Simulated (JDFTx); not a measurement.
Crystal: SbAs.

```xyz
2
Lattice="2.0327 1.1736 3.7166 -2.0327 1.1736 3.7166 0.0000 -2.3472 3.7166" Properties=species:S:1:pos:R:3 pbc="T T T"
Sb    0.0000    0.0000    8.5954
As    0.0000    0.0000    2.5544
```

The cell is a database's computed one.

- Program: JDFTx 1.7.0 (patched build)
- Task: relaxation of cell and atoms
- Functional: PBE
- Dispersion: D3(BJ)
- Potentials or basis: PseudoDojo-SR-PBE-0.5-standard
- Cutoff: 1143 eV
- Density cutoff: 9143 eV
- k mesh: 6 × 6 × 6
- Occupations: fermi-dirac, width 0.05 eV
- Spin: no spin polarisation

At the start: pressure -1.6 GPa; volume 26.60 Å³/atom.

Problem. How do energy, volume and symmetry change on relaxing?

Solution. Over 10 steps the energy falls by 13.8 meV/atom and the volume is 25.17 Å³/atom (-5.4 %); space group R3m (No. 160, to 0.05 Å).

Step by step:
```tsv
step	energy change (eV)	largest force (eV/Å)	pressure (GPa)	volume (Å³)
1	0.0000	0.1323	-1.60	53.20
2	-0.0064	0.0610	-1.47	52.77
3	-0.0162	0.0989	-0.55	51.72
4	-0.0240	0.0263	-0.07	50.80
5	-0.0265	0.0083	-0.17	50.69
6	-0.0273	0.0420	0.17	50.36
7	-0.0275	0.0161	0.03	50.26
8	-0.0276	0.0096	-0.02	50.34
9	-0.0276	0.0030	0.04	50.33
10	-0.0276	0.0007	0.02	50.34
```

Final structure:
```cif
data_structure
_symmetry_space_group_name_H-M 'P 1'
_symmetry_Int_Tables_number 1
_cell_length_a 4.2393
_cell_length_b 4.2393
_cell_length_c 4.2393
_cell_angle_alpha 57.151
_cell_angle_beta 57.151
_cell_angle_gamma 57.151
_cell_volume 50.34
loop_
_atom_site_label
_atom_site_type_symbol
_atom_site_fract_x
_atom_site_fract_y
_atom_site_fract_z
_atom_site_occupancy
Sb1 Sb 0.76700 0.76700 0.76700 1
As1 As 0.23300 0.23300 0.23300 1
```

Caveat: pairwise dispersion overbinds metals, which lowers pressure and volume.

Timing: the PBE+D3(BJ) cell relaxation behind this (2 atoms in its input) took 18 min of wall time on one thread of Intel Xeon 6975P-C (Granite Rapids). Command: `jdftx -c 1 -i SbAs.in -o SbAs.out`. The host was shared with other jobs, which can slow a run.
